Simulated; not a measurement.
# Moments of MnRh against volume

Computed with DFT PBE, scalar-relativistic, plane waves, PAW.

```xyz
4
Lattice="3.0440 0.0000 0.0000 0.0000 3.0440 3.0440 0.0000 0.0000 6.0880" Properties=species:S:1:pos:R:3 pbc="T T T"
Mn    0.0000    0.0000    0.0000
Rh    1.5220    1.5220    1.5220
Mn    0.0000    0.0000    3.0440
Rh    1.5220    1.5220    4.5660
```

```
plane-wave cutoff                               : 420 eV
Γ-centred k-mesh                                : 14×14×7
occupation rule                                 : Gaussian smearing, 0.1 eV
list of starting moments (μB, in atom order)    : 4 0 -4 0
check for lower electronic states after the SCF : off
```

The cell is scaled evenly at fixed fractional positions, V₀ being the volume of the cell shown; start: antiferromagnetic, doubled cell, propagation vector (0, 1/2, 1/2). The states are those that the runs reached from these starts; a lower one can exist. Energies are extrapolated to zero smearing.

Site moments are spin moments in atom-centred spheres that scale with the neighbour distance.

| V/V₀ | E above lowest (meV/atom) | P (GPa) | cell moment (μB) | site moments (μB) |
| --- | --- | --- | --- | --- |
| 0.800 | 399.5 | 60.0 | 0.00 | Mn +2.92, Mn -2.92 |
| 0.860 | 159.8 | 32.7 | 0.00 | Mn +3.12, Mn -3.12 |
| 0.920 | 39.7 | 14.3 | 0.00 | Mn +3.33, Mn -3.33 |
| 0.960 | 5.9 | 5.3 | 0.00 | Mn +3.46, Mn -3.46 |
| 1.000 | 0.0 | -1.8 | 0.00 | Mn +3.57, Mn -3.57 |
| 1.040 | 17.0 | -7.6 | 0.00 | Mn +3.66, Mn -3.66 |
| 1.100 | 75.1 | -14.0 | 0.00 | Mn +3.79, Mn -3.79 |
| 1.180 | 194.7 | -19.4 | 0.00 | Mn +3.93, Mn -3.93 |

Cost: 8 runs of about 5.4 core-minutes in all, on Arm Neoverse V2 (shared hosts).